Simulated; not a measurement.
**NbAgO3: the band gap up the ladder of functionals**

An exercise on one series of results from a longer session: the logs are not shown, and one member is left open.

Program: an electronic-structure code. PAW datasets, plane waves. Computed at 0 K without zero-point motion; spin polarisation is off.

## The cell

The cell was relaxed beforehand with r2SCAN.

It is orthorhombic, Cmcm (No. 63); conventional cell a = 7.806 Å, b = 7.871 Å, c = 7.884 Å, 12.11 Å³ an atom. Nb has 6 O at 1.99 Å; Ag has 6 O at 2.41–2.76 Å; Ag has 10 O at 2.56–2.91 Å; O has 2 Nb at 1.99 Å and 2 Ag at 2.56 Å; O has 2 Nb at 1.99 Å and 3 Ag at 2.41–2.81 Å.

Structure file:

```xyz
20
Lattice="3.9032 -3.9354 0.0000 3.9032 3.9354 0.0000 0.0000 0.0000 7.8841" Properties=species:S:1:pos:R:3 pbc="T T T"
Nb    1.9516   -1.9677    0.0000
Nb    1.9516    1.9677    0.0000
Nb    1.9516   -1.9677    3.9421
Nb    1.9516    1.9677    3.9421
Ag    3.9032    3.8879    5.9131
Ag    3.9032   -3.8879    1.9710
Ag    3.9032   -0.0326    5.9131
Ag    3.9032    0.0326    1.9710
O     5.5362    0.0000    0.0000
O     5.5362    0.0000    3.9421
O     2.2702    0.0000    0.0000
O     2.2702    0.0000    3.9421
O     3.9032   -2.2722    7.6122
O     3.9032    2.2722    0.2719
O     3.9032   -2.2722    4.2139
O     3.9032    2.2722    3.6702
O     5.5825    2.0185    5.9131
O     5.5825   -2.0185    1.9710
O     2.2239   -2.0185    1.9710
O     2.2239    2.0185    5.9131
```

The first run:

Contents of input.yaml:

```yaml
crystal:
  lattice:
    - [3.9031978326, -3.9353749559, 0.0]
    - [3.9031978326, 3.9353749559, 0.0]
    - [0.0, 0.0, 7.8841137918]
  atoms:
    - { symbol: Nb, position: [0.5, 0.0, 0.0] }
    - { symbol: Nb, position: [0.0, 0.5, 0.0] }
    - { symbol: Nb, position: [0.5, 0.0, 0.5] }
    - { symbol: Nb, position: [0.0, 0.5, 0.5] }
    - { symbol: Ag, position: [0.0060340361, 0.9939659639, 0.75] }
    - { symbol: Ag, position: [0.9939659639, 0.0060340361, 0.25] }
    - { symbol: Ag, position: [0.5041357699, 0.4958642301, 0.75] }
    - { symbol: Ag, position: [0.4958642301, 0.5041357699, 0.25] }
    - { symbol: O, position: [0.7091905823, 0.7091905823, 0.0] }
    - { symbol: O, position: [0.7091905823, 0.7091905823, 0.5] }
    - { symbol: O, position: [0.2908094177, 0.2908094177, 0.0] }
    - { symbol: O, position: [0.2908094177, 0.2908094177, 0.5] }
    - { symbol: O, position: [0.7886830734, 0.2113169266, 0.9655148592] }
    - { symbol: O, position: [0.2113169266, 0.7886830734, 0.0344851408] }
    - { symbol: O, position: [0.7886830734, 0.2113169266, 0.5344851408] }
    - { symbol: O, position: [0.2113169266, 0.7886830734, 0.4655148592] }
    - { symbol: O, position: [0.4586544594, 0.9715703448, 0.75] }
    - { symbol: O, position: [0.9715703448, 0.4586544594, 0.25] }
    - { symbol: O, position: [0.5413455406, 0.0284296552, 0.25] }
    - { symbol: O, position: [0.0284296552, 0.5413455406, 0.75] }
kpoints:
  mp_grid: { grid: [6, 6, 4] }
  band_path:
    path:
      - [[0.0, 0.0, 0.0], [-0.5, 0.5, -1.253718537782e-33], [-0.4959285230203, 0.5040714769797, 1.601967476037e-20]]
      - [[0.4959285230203, 0.4959285230203, 1.951285413822e-18], [0.0, 0.0, 0.0], [-6.499428555323e-37, 1.273553677158e-35, 0.5], [0.4959285230203, 0.4959285230203, 0.5]]
      - [[-0.4959285230203, 0.5040714769797, 0.5], [-0.5, 0.5, 0.5], [-0.5, 0.5, -1.253718537782e-33]]
      - [[0.0, 0.0, 0.0], [-2.268251813364e-17, 0.5, 9.836525442912e-19], [-2.244135118544e-17, 0.5, 0.5], [-6.499428555323e-37, 1.273553677158e-35, 0.5], [-0.5, 0.5, 0.5]]
    npoints: 10
hamiltonian:
  xc: pbe
scf:
  occupations: { method: fermi_dirac, width: 0.02 }
  n_extra_bands: 9
output:
  forces: true
  stress: true
  eigenvalues: true
```

Among the steps run: PBE bands along the symmetry lines; r2SCAN at the same geometry; Single point with HSE06; PBE+SOC; PBE0.

One of the session's tables, all rows but one given; the rest of the session is left out.

| level | gap (eV) |
| --- | --- |
| PBE | ? |
| r2SCAN | 1.41 |
| HSE06 | 2.42 |
| PBE+SOC | 1.05 |
| PBE0 | 3.14 |

Q: Estimate the row for PBE from the others.

The run gave: gap (eV): 1.11. In the column «gap (eV)» it lies between PBE+SOC (1.05) and r2SCAN (1.41).

Meshes: PBE 6×6×4, r2SCAN 6×6×4, HSE06 4×4×2, PBE+SOC 6×6×4, PBE0 4×4×2

What this shows: PBE+SOC gives the least gap, 1.05 eV, and PBE0 the largest, 3.14 eV. Against HSE06, PBE is short by 1.31 eV, at 46 % of it, and r2SCAN 58 %. PBE0 lies 0.72 eV above HSE06, which differs from it by screening the long-range exchange.

Caveats from the session: Warnings in the runs' records: stress scf threshold loose, stress exchange threshold loose.

Time and hardware: 5 timed runs behind this (inputs of 20 atoms) needed 11 s to 2.6 min of wall time each (median 16 s), on one NVIDIA H100 GPU, with 2 threads of AMD EPYC 7R13 (Zen 3). Of these: r2SCAN single point, 11 s; PBE band structure, 16 s; HSE06 single point, 2.3 min; PBE0 single point, 2.6 min. This isn't a like-for-like benchmark. The hosts were shared, and the program was a development build.
